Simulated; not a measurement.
# Electric field gradients in Hg3AsS4Cl

The cell is a diffraction structure from the COD, its atoms then relaxed with PBE in this cell.

Space group P6_3mc (No. 186); a = 7.4310, c = 9.0030 Å, γ = 120.00°.

| site | Wyckoff | site symmetry | x | y | z |
| --- | --- | --- | --- | --- | --- |
| Hg | 6c | .m. | 0.4964 | 0.9929 | 0.2451 |
| As | 2a | 3m. | 0.0000 | 0.0000 | 0.2255 |
| S9 | 6c | .m. | 0.2971 | 0.1485 | 0.3658 |
| S15 | 2b | 3m. | 0.3333 | 0.6667 | 0.1013 |
| Cl | 2b | 3m. | 0.6667 | 0.3333 | 0.0280 |

One atom of each set is listed.

Method: Kohn–Sham DFT, r2SCAN, plane waves and PAW, scalar-relativistic, 500 eV cutoff, Γ-centred 5×5×3 k-points, Fermi–Dirac smearing 0.02 eV.

C_Q = eQV_zz/h, which is 24.18 MHz for Q = 1 b and V_zz = 10²¹ V/m²; η = (V_xx − V_yy)/V_zz.

201Hg: I = 3/2, Q = 387.0 mb; ⁷⁵As: I = 3/2, Q = 311.0 mb; 33S: I = 3/2, Q = -69.40 mb; 37Cl: I = 3/2, Q = -63.93 mb. Q values from Pyykkö, Mol. Phys. 116, 1328 (2018).

Q: Which values are expected at the nuclei?

A: 

```json
{"site": "Hg", "atoms": "6", "first shell": "3 S at 2.47–2.54 Å; also 2 Cl at 2.94–3.30 Å", "V_zz (10²¹ V/m²)": "40.7", "η": "0.35", "C_Q (MHz)": "381"}
{"site": "As", "atoms": "2", "first shell": "3 S at 2.29 Å", "V_zz (10²¹ V/m²)": "-16.54", "η": "0.00", "C_Q (MHz)": "-124"}
{"site": "S9", "atoms": "6", "first shell": "1 As at 2.29 Å, 2 Hg at 2.54 Å", "V_zz (10²¹ V/m²)": "9.94", "η": "0.57", "C_Q (MHz)": "-16.7"}
{"site": "S15", "atoms": "2", "first shell": "3 Hg at 2.47 Å", "V_zz (10²¹ V/m²)": "-3.71", "η": "0.00", "C_Q (MHz)": "6.22"}
{"site": "Cl", "atoms": "2", "first shell": "6 Hg at 2.94–3.30 Å", "V_zz (10²¹ V/m²)": "0.87", "η": "0.00", "C_Q (MHz)": "-1.35"}
```

An axis of threefold or higher order runs through As, S15 and Cl, so V_zz lies along it and η is zero. At Hg V_zz stands upright on the plane through its three neighbours (within 3°). At S9 V_zz points along its shortest bond, to As (within 9°).

The largest force is 0.4 eV/Å, so the atoms aren't at the calculated equilibrium and relaxing them would move these values. Spin–orbit coupling is left out, which by the program's warning shifts gradients at and beside heavy atoms such as Hg by some per cent, and by up to a factor of two.

Hardware: 1 thread of AMD EPYC 7R13 Processor (Zen 3) (x86_64; 16 cores open to the job, memory cap 3.0 GiB, no GPU), a shared host with a load of 0.4 a core. Wall time 1.7 min, CPU time 100 s, peak memory 1.9 GiB.
